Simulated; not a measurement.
# LiSn under changes of volume

One of the cells (20.533 Å³/atom); the others are scaled copies at fixed shape and fractional positions:

```
CELL_PARAMETERS angstrom
5.17000 0.00000 0.00000
0.00000 3.18000 0.00000
-1.93794 0.00000 7.49346
ATOMIC_POSITIONS crystal
Sn 0.00000 0.00000 0.00000
Sn 0.76600 0.00000 0.34000
Sn 0.23400 0.00000 0.66000
Li 0.50000 0.50000 0.00000
Li 0.73700 0.50000 0.66400
Li 0.26300 0.50000 0.33600
```

| Quantity | Value |
| --- | --- |
| Program | unnamed code |
| Functional | PBE |
| Potentials or basis | built-in PAW |
| Cutoff | 420 eV (not typed: the program's choice for these potentials) |
| k mesh | 6 × 8 × 4 |
| Occupations | fermi-dirac, width 0.05 eV |
| Spin | no spin polarisation |

```csv
volume (Å³/atom),energy over the lowest point (meV/atom),pressure (GPa),largest force (eV/Å)
19.301,20.13,3.9,0.395
19.712,11.47,2.9,0.337
20.122,5.40,1.9,0.284
20.533,?,?,?
20.943,0.00,0.3,0.190
21.354,0.26,-0.4,0.148
21.765,2.25,-1.1,0.128
```

Task: What does the run at 20.533 Å³/atom give?

Result: Energy over the lowest point 1.65 meV/atom; pressure 1.0 GPa; largest force 0.236 eV/Å.

Worked out: A Birch-Murnaghan fit of order 3 (a polynomial in V^(-2/3)) to the other rows has its minimum at 21.09 Å³/atom with B0 = V·E''(V) = 37 GPa and B' = 4.1 at fixed shape and positions, which overstates the stiffness. It gives 1.64 meV/atom at 20.533 Å³/atom, against the run's 1.65, and -dE/dV = 1.0 GPa, against 1.0.

Energies are extrapolated to zero smearing.

Run times: 7 timed runs behind this (PBE single point; inputs of 6 atoms) needed 9.6 to 10 s of wall time each (median 9.8 s), on one thread of Intel Xeon at 2.3 GHz. Launch command: `dft run input.yaml --threads 1 --pin off --max-ram 3584MiB --backend cpu --events-out ev --progress --plain --runs-dir out`. The hosts were shared with other jobs. The program was a development build.
